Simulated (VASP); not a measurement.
Wanted: the native input for a VASP 6.6.1 run.

| Quantity | Value |
| --- | --- |
| Task | relaxation of cell and atoms |
| Functional | PBE |
| Dispersion | D3(BJ) |
| Potentials or basis | VASP PAW PBE potentials, release 64 (S, W_sv) |
| Cutoff | 600 eV |
| k mesh | 12 × 12 × 1 |
| Occupations | gaussian, width 0.03 eV |
| Spin | no spin polarisation |
| Further INCAR settings | ALGO = Normal; EDIFF = 1e-06; IBRION = 2; EDIFFG = -0.01; NSW = 90; ISIF = 3 |

The structure of WS2 lies in POSCAR:

```
WS2
1.0
    3.1800000000      0.0000000000      0.0000000000
   -1.5900000000      2.7539607800      0.0000000000
    0.0000000000      0.0000000000     27.3750000000
S W
4 2
Direct
    0.3333333300      0.6666666700      0.3287671200
    0.3333333300      0.6666666700      0.4429223700
    0.6666666700      0.3333333300      0.5570776300
    0.6666666700      0.3333333300      0.6712328800
    0.6666666700      0.3333333300      0.3858447500
    0.3333333300      0.6666666700      0.6141552500
```

These files were run (other wordings do the same):

INCAR

```
SYSTEM = WS2
PREC = Accurate
ENCUT = 600
EDIFF = 1E-6
ISMEAR = 0
SIGMA = 0.03
LREAL = .False.
LASPH = .True.
NELM = 80
ALGO = Normal
ISIF = 3
LWAVE = .False.
LCHARG = .False.
GGA = PE
IVDW = 12
IBRION = 2
NSW = 90
EDIFFG = -0.01
LATTICE_CONSTRAINTS = .TRUE. .TRUE. .FALSE.
KPAR = 4
```

KPOINTS

```
regular mesh
0
Gamma
  12 12 1
  0 0 0
```

Potentials or basis: VASP PAW PBE potentials, release 64 (S, W_sv).

Command:

```sh
$ cat potpaw_PBE.64/S/POTCAR potpaw_PBE.64/W_sv/POTCAR > POTCAR
$ mpirun -np 4 vasp_std > vasp.out
```

It gave:

```
Relaxed volume                         : 39.39 Å³/atom
Relaxed cell                           : a = 3.158 Å, b = 3.158 Å, c = 27.375 Å, α = 90.00°, β = 90.00°, γ = 120.00°
Space group after relaxing (to 0.05 Å) : P-3m1 (No. 164)
Energy gained by relaxing              : 3.2 meV/atom
Ionic steps                            : 23
Largest force after relaxing           : 0.008 eV/Å
Band gap on the k mesh                 : 1.37 eV, indirect (least direct gap 1.88 eV)
Dispersion energy per atom             : -0.370 eV
```

Caveat: spin-orbit coupling is left out, which moves the levels of the heavy elements.

Run time: 7.8 min on 4 MPI ranks on AMD EPYC 9R45 (Zen 5), with other jobs on the host, peak memory 0.53 GiB a rank.
